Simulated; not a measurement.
## Ni: the effect of functional

Crystal: Ni.

```
Ni
1.0
     2.48024    0.00000    0.00000
    -1.24012    2.14795    0.00000
     0.00000    0.00000    4.12640
Ni
2
Direct
  0.66667 0.33333 0.75000
  0.33333 0.66667 0.25000
```

This isn't the form of Ni at room conditions, which is fcc.

The cell isn't the ideal one: volume scaled by 1.04.

Alike in all runs:

```yaml
Program: an electronic-structure code
Task: single point
Potentials_or_basis: all-electron LAPW, scalar-relativistic
Cutoff: 313 eV (chosen from the basis error)
Basis_error_allowed: 0.001 eV/atom
k_mesh: 12 × 12 × 7
Occupations: fermi-dirac, width 0.05 eV
Spin: collinear spin, ferromagnetic start
Starting_moments: "[1.0, 1.0] μB"
```

Question: One run gave: pressure -7.7 GPa; moment 1.53 μB. Which functional did it use?
A. LDA
B. PBEsol
C. r2SCAN

Answer: C.

```csv
functional,pressure (GPa),moment (μB)
LDA,-17.9,1.28
PBEsol,-10.6,1.34
r2SCAN,-7.7,1.53
```

Wall time of the runs with 2 atoms in the input: LDA single point, 17 s; PBEsol single point, 25 s; r2SCAN single point, 49 s. They ran on 2 threads of Arm Neoverse V1. The times give a sense of scale, and aren't a controlled comparison. The hosts were shared with other jobs. The program was a development build.
